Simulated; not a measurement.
Input and command of a calculation (plane waves; scalar-relativistic PAW potentials unless the input names others):

```yaml
crystal:
  lattice:
    - [-0.068863282, 3.3577389234, 3.0076208187]
    - [3.3134889, -0.0094304481, 2.9481879849]
    - [3.3480921466, 3.3329093362, -0.0440336948]
  atoms:
    - { symbol: In, position: [0.2491231652, 0.2491957356, 0.2488485914] }
    - { symbol: In, position: [0.7528684046, 0.748945149, 0.7494692423] }
    - { symbol: Pt, position: [-0.0019915697, 0.0018591153, 0.0016821663] }
basis:
  ecutwfc: 420
kpoints:
  mp_grid: { grid: [10, 10, 10] }
hamiltonian:
  xc: pbe
scf:
  max_iter: 100
output:
  forces: true
  eigenvalues: true
  stress: true
```

```bash
dft run input.yaml --threads 1 --pin off --max-ram 2560MiB --backend cpu --events-out ev --progress --plain --runs-dir out
```

**Question.** Will this input run?

**Answer.** The program refuses it, because of no occupation method (scf.occupations: {"method": "gaussian", "width": 0.15} → not typed). With the sound run's settings it is accepted.

Abridged log:
```
Error: YAML parse error: `scf.occupations.method` is required: fixed only where the cell keeps a band gap throughout the run, explicit beside scf.occupations.values (under evaluate: without them), else a smearing such as fermi_dirac (scf.occupations.width is optional; its entry in the input reference gives the default)
```